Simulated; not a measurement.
**SnS (Cmcm): a single-point run**

Wanted: a converged single-point run for SnS (Cmcm), and a check of what comes out. The structure is shown as the input types it.

The COD cell was measured well above room temperature, so it is larger than a cold one.

Program: an electronic-structure code. Level of theory: DFT PBE, scalar-relativistic, plane waves, PAW. These are calculated values, not measurements.

### 1 The structure to begin with

It takes space group Cmcm (No. 63, orthorhombic). The conventional cell has a = 2.179 Å, b = 6.255 Å, c = 2.180 Å, α = 90.00°, β = 90.00°, γ = 90.00°. Sn (site symmetry m2m) is surrounded by 5 S at 1.38 to 1.55 Å. S (site symmetry m2m) has 5 Sn at 1.38 to 1.55 Å as nearest neighbours.

As a file:

```cif
data_structure
_symmetry_space_group_name_H-M 'P 1'
_symmetry_Int_Tables_number 1
_cell_length_a 3.3119
_cell_length_b 3.3119
_cell_length_c 2.1796
_cell_angle_alpha 90.000
_cell_angle_beta 90.000
_cell_angle_gamma 141.583
_cell_volume 14.86
loop_
_atom_site_label
_atom_site_type_symbol
_atom_site_fract_x
_atom_site_fract_y
_atom_site_fract_z
_atom_site_occupancy
Sn1 Sn 0.87168 0.12832 0.25000 1
Sn2 Sn 0.12832 0.87168 0.75000 1
S1 S 0.65172 0.34828 0.25000 1
S2 S 0.34828 0.65172 0.75000 1
```

### 2 Input and run

input.yaml

```yaml
crystal:
  lattice:
    - [1.08965562, -3.12752754, 0.0]
    - [1.08965562, 3.12752754, 0.0]
    - [0.0, 0.0, 2.17959284]
  atoms:
    - { symbol: Sn, position: [0.8716774772, 0.1283225228, 0.25] }
    - { symbol: Sn, position: [0.1283225228, 0.8716774772, 0.75] }
    - { symbol: S, position: [0.6517217726, 0.3482782274, 0.25] }
    - { symbol: S, position: [0.3482782274, 0.6517217726, 0.75] }
basis:
  ecutwfc: 420
  ecutrho_ratio: 4
kpoints:
  mp_grid: { grid: [10, 10, 8] }
hamiltonian:
  xc: pbe
scf:
  occupations: { method: gaussian, width: 0.05 }
  max_iter: 100
output:
  forces: true
  stress: true
```

The run is started by

```console
$ dft run input.yaml --threads 4 --pin off --max-ram 7168MiB --backend cpu --events-out ev --progress --plain --runs-dir out
```

Q: Will this input give a usable result? If not, why, and what should change?

The program finished normally. It gives a pressure of 5623 GPa and a largest force of 102.6 eV/Å, which is large; a structure far from rest gives such values too, whatever the setting.

Lengths in ångström are taken as bohr, or scaled as if they were, so every distance is 0.53 of its value. The shortest distance in the input is 1.38 Å, between atoms 1 (Sn) and 3 (S).

Fix: remove the wrong conversion.

Time and hardware: one of the runs behind this, the PBE single point (4 atoms in its input), needed 34 s of wall time on 4 threads of Arm Neoverse V2, with a peak memory of 1.1 GiB. The host was shared with other jobs. The program was a development build.
